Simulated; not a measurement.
HfPt across functionals

```
Hf Pt
1.0
     3.23000    0.00000    0.00000
     0.00000    3.23000    0.00000
     0.00000    0.00000    3.23000
Hf Pt
1 1
Direct
  0.00000 0.00000 0.00000
  0.50000 0.50000 0.50000
```

Atoms are numbered in the order listed.

The geometry is COD entry 1522741, unchecked; take it as a test cell.

Spin–orbit coupling is left out, though it moves levels of the heavy atoms by tenths of an eV or more.

One fixed cell is solved with several functionals by frozen-core PAW, scalar-relativistically. A positive pressure means that the functional wants a larger cell.

The PAW files were made with PBE; their cores are remade for each functional.

Numerical set-up: a Γ-centred 11×11×11 k mesh, Fermi–Dirac smearing of 0.03 eV, cutoff 420 eV, no spin polarisation.

Cutoffs: PBE 420 eV, LDA 420 eV, PBEsol 420 eV, r²SCAN 500 eV.

```json
{"setting": "PBE", "P (GPa)": "21.15", "lowest level at Γ above −25 eV, from the valence-band top or, without a gap, the Fermi level (eV)": "-12.29"}
{"setting": "LDA", "P (GPa)": "7.65", "lowest level at Γ above −25 eV, from the valence-band top or, without a gap, the Fermi level (eV)": "-12.29"}
{"setting": "PBEsol", "P (GPa)": "13.07", "lowest level at Γ above −25 eV, from the valence-band top or, without a gap, the Fermi level (eV)": "-12.23"}
{"setting": "r²SCAN", "P (GPa)": "18.20", "lowest level at Γ above −25 eV, from the valence-band top or, without a gap, the Fermi level (eV)": "-12.70"}
```

Timing: 4 timed runs behind this (inputs of 2 atoms) took 3.9 to 12 s of wall time each, on one thread of Intel Xeon 6975P-C (Granite Rapids). Launch command: `dft run input.yaml --threads 1 --pin off --max-ram 2048MiB --backend cpu --events-out ev --progress --plain --runs-dir out`. The hosts were shared, so the times are rough. The program was a development build.
